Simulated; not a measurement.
Runs of the program on Cr. It takes space group P6_3/mmc (No. 194, hexagonal). The conventional cell has a = 2.714 Å, b = 2.714 Å, c = 4.410 Å, α = 90.00°, β = 90.00°, γ = 120.00°. Cr (site symmetry -6m2) has 12 Cr at 2.71 Å as nearest neighbours. This isn't the form of Cr at room conditions, which is bcc.

```tsv
task	level	cell	cutoff (eV)	gap on the mesh (eV)	pressure (GPa)	moment (μB)	relaxed volume (Å³/atom)
relaxation of cell and atoms	PBEsol0	relaxed	420	none	0.0	2.76	11.51
relaxation of cell and atoms	HSE03	relaxed	420	none	0.0	5.25	(c)
single point	HF	as given	420	none	(b)	6.59	-
relaxation of cell and atoms	HSE06	relaxed	420	none	0.0	5.24	14.04
single point	r2SCANh	as given	500	none	-14.0	4.39	-
single point	B3LYP	as given	420	none	(d)	2.98	-
single point	PBEsol0	as given	420	none	-30.4	3.13	-
relaxation of cell and atoms	B3LYP	relaxed	420	none	0.0	2.76	(a)
```

Alike in all rows: potentials or basis built-in PAW; spin collinear, ferromagnetic start; k mesh 6 × 6 × 3; smearing fermi-dirac 0.05 eV; the mesh is coarse, so values aren't converged.

Problem. Fill in the values left out.

Solution. (a) 12.19; (b) 69.7; (c) 14.07; (d) -21.7.

Caveats: all runs use coarse meshes; the magnetic or orbital state may not be the lowest; the PAW data sets come from PBE, with cores solved anew for the run's functional, which leaves a small shift of forces and pressure; the plane-wave basis is chosen anew once the cell has moved, so the energies of steps on either side of that aren't comparable (some runs); the thresholds are loose for stress (some runs); so large a pressure means that the cell lies far from this level's equilibrium, or that cutoff or potentials fall short (some runs); the volume moved by over 15 % (some runs); the volume moved by -18 % from the deposited cell, more than functionals usually miss (some runs).

A gap of «none» marks a metal or a gap under the smearing width.

Time and hardware: 8 timed runs behind this (inputs of 2 atoms) took 32 s to 2.1 min of wall time each (median 83 s), on 2 threads of various AMD EPYC and Arm Neoverse processors, plus one NVIDIA H100 GPU for 4 of the runs. For example: B3LYP single point, 32 s on 2 threads; HF single point, 79 s on one NVIDIA H100 GPU, with 2 threads; HSE06 cell relaxation, 97 s on one NVIDIA H100 GPU, with 2 threads; PBEsol0 cell relaxation, 2.1 min on 2 threads. The times give a sense of scale, and aren't a controlled comparison. The hosts were shared, and the program was a development build.
